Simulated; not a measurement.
NaCrO2 (R-3m): moments, gap and shell filling against U

The geometry is a structure from the Materials Project, held fixed and not relaxed.

Functional, mesh and filling: PBE, 11×11×11 k mesh, Fermi–Dirac smearing of 0.05 eV. PAW means the program on its default frozen-core files; LAPW is all-electron LAPW. Site moments are integrated in spheres about the atoms, whose radii differ between the methods.

Input of the first run:

```yaml
crystal:
  lattice:
    - [1.4954021916, 0.8633708578, 5.2541103959]
    - [-1.4954021916, 0.8633708578, 5.2541103959]
    - [0.0, -1.7267417157, 5.2541103959]
  atoms:
    - { symbol: Na, position: [0.5, 0.5, 0.5] }
    - { symbol: Cr, position: [0.0, 0.0, 0.0], spin: 3.0 }
    - { symbol: O, position: [0.26719628, 0.26719628, 0.26719628] }
    - { symbol: O, position: [0.73280372, 0.73280372, 0.73280372] }
magnetization:
  spin_polarized: true
kpoints:
  mp_grid: { grid: [11, 11, 11] }
scf:
  occupations: { method: fermi_dirac, width: 0.05 }
hamiltonian:
  xc: pbe
  pseudopotentials: { kind: paw }
output:
  forces: true
  stress: true
  eigenvalues: true
  hubbard: { sites: [{ species: Cr, l: d }] }
  populations: true
```

Command: `dft run input.yaml --threads 2 --pin off --max-ram 6144MiB --backend cpu --events-out ev --progress --plain --runs-dir out`

The input for «U = 3 eV on Cr d» by LAPW differs from it in these lines, output keys apart:

```diff
-  pseudopotentials: { kind: paw }
+  pseudopotentials: { kind: all_electron, lapw: { basis_error: 0.001 } }
+  hubbard: { sites: [{ species: Cr, l: d, u_eff: 3 }] }
```

U is Dudarev's effective value on Löwdin-orthogonalised free-atom orbitals with fully localised double counting, unless a row says otherwise (a row with U and J takes Liechtenstein's form); the search for lower states is left at its default. Gaps are Kohn–Sham gaps on the k mesh over both spins.

Without U, PAW counts the shell on its file's own orbitals, so that entry can be offset from the others.

```
                                                run  largest site moment PAW (μB)  largest site moment LAPW (μB)  gap PAW (eV)  gap LAPW (eV)  Cr d electrons PAW  electrons LAPW  P PAW (GPa)  P LAPW (GPa)
                                               no U                          2.43                           2.68          1.35           1.37                4.46            4.46          4.3           4.3
                                 U = 1.5 eV on Cr d                          2.46                              –          2.26              –                4.41               –            ?             –
                                   U = 3 eV on Cr d                          2.49                           2.75          2.76           2.79                4.37            4.37          6.5           6.5
                                 U = 4.5 eV on Cr d                             ?                              –          3.15              –                   ?               –          7.6             –
                                   U = 7 eV on Cr d                          2.57                           2.84          3.58           3.62                4.25            4.25          9.7           9.6
U = 3 eV on Cr d, around-mean-field double counting                          2.28                           2.51          1.97           1.99                4.41            4.41          4.7           4.8
```

Question: What belongs in the row "U = 4.5 eV on Cr d", column "Cr d electrons PAW"?

Answer: 4.32.

Question: Fill in "largest site moment PAW (μB)" for the row "U = 4.5 eV on Cr d".

Answer: 2.52.

Question: Fill in "P PAW (GPa)" for the row "U = 1.5 eV on Cr d".

Answer: 5.4.

Question: How does the PAW gap respond to U?

Answer: From U = 0 to 7 eV it goes from 1.35 to 3.58 eV, a mean slope of 0.32, by way of 1.35, 2.26, 2.76, 3.15, 3.58 eV. A slope near one would mean that both band edges belong to the corrected shell, and a slope near zero that neither does.

Question: Give the eigenvalues of the occupation matrix of Cr2 d for «U = 7 eV on Cr d» by LAPW.

Answer: Majority spin: 0.33, 0.33, 0.99, 0.99, 0.99. Minority spin: 0.06, 0.06, 0.06, 0.21, 0.21.

These are results for the start and cell typed. The real compound can order otherwise, in a larger cell, or not at all, since semilocal functionals at zero temperature often overstate magnetism.

Time and hardware: 10 timed runs behind this (inputs of 4 atoms) took 10 s to 7.3 min of wall time each (median 31 s), on 2 threads of Arm Neoverse V1. The hosts were shared with other jobs. The program was a development build.
